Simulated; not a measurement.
Sb on a N site in AlGaN2

The calculation used DFT PBE, scalar-relativistic, plane waves, PAW. Settings: 420 eV cutoff, 2×2×2 k-mesh, shifted by half a step, Gaussian smearing of 0.01 eV, collinear spin in charge +1, -1 alone.

Host crystal, relaxed:

```
CELL_PARAMETERS angstrom
3.17222 0.00000 0.00000
-1.58611 2.74722 0.00000
0.00000 0.00000 5.14278
ATOMIC_POSITIONS crystal
Al 0.00000 0.00000 0.99930
Ga 0.66667 0.33333 0.49727
N 0.66667 0.33333 0.11166
N 0.00000 0.00000 0.62817
```

Supercell of 36 atoms, rows in host cell vectors: 1 2 -1; 1 -1 -1; -2 -1 -1. Atoms relax at the host's cell, keeping the symmetry that the supercell leaves at the site. The cell is small, so energies carry finite-size errors of tenths of an eV. The host's Kohn–Sham gap is 2.69 eV. Atoms are taken from and returned to the elements' standard states. Charged cells are corrected for image charges with the computed static dielectric tensor (mean 9.7) and aligned with the host's potential at far atoms (alignment terms reach 0.88 eV; the program doubts the alignment in some charges, where it is up to 0.67 eV). No band-filling term is added, and the Fermi level counts from the host's valence band top.

Spin-orbit coupling is left out, which matters for the bands and energies of heavy elements.

Defect: Sb on a N site set at (0.667, 0.333, 0.112) of the host cell. In charge +1 some atom moved by up to 0.5 Å, so the relaxed defect can differ in kind from the start. Before relaxation its nearest neighbours are 3 Al at 1.92 Å, 1 Ga at 1.98 Å.

```json
{"charge": "+1", "E_f at the valence band top (eV)": "7.10", "over the neutral state (eV)": "-0.86", "moment (μB)": "1.00", "largest move (Å)": "0.50", "atoms near the site": "1 Ga at 2.38 Å, 3 Al at 2.42 Å"}
{"charge": "0", "E_f at the valence band top (eV)": "7.96", "over the neutral state (eV)": "0.00", "moment (μB)": "0.00", "largest move (Å)": "0.44", "atoms near the site": "3 Al at 2.36 Å, 1 Ga at 2.37 Å"}
{"charge": "-1", "E_f at the valence band top (eV)": "11.75", "over the neutral state (eV)": "3.79", "moment (μB)": "0.50", "largest move (Å)": "0.45", "atoms near the site": "1 Ga at 2.38 Å, 3 Al at 2.38 Å"}
```

Among the charges computed the stable one is +1 at the valence band top, changing to 0 at 0.86 eV. In charge -1 the extra carrier would gain by moving to a band edge of the host, so it isn't bound in the gap. In charge +1, -1 the cell has partly filled bands: a level of the defect may be part filled, the carrier may sit in the host's bands, or levels may cross between the k points, so transitions that involve it are doubtful. Other sites of the defect weren't tried. Fractional moments come from partly filled bands of the small cell.

Time and hardware: 8 of the runs behind this took 1.9 to 73 s of wall time each (median 23 s), on 1 to 4 threads of Arm Neoverse V1 or Arm Neoverse V2 (where recorded). For example: PBE single point, 8.2 s on 4 threads; PBE relaxation (3 runs), 51 to 73 s each on 4 threads. Launch command of the longest: `dft run input.yaml --threads 4 --pin off --max-ram 6144MiB --backend cpu --events-out ev --progress --plain --runs-dir out`. Each time covers all that its run computed. Some machines were shared, and the program was a development build.
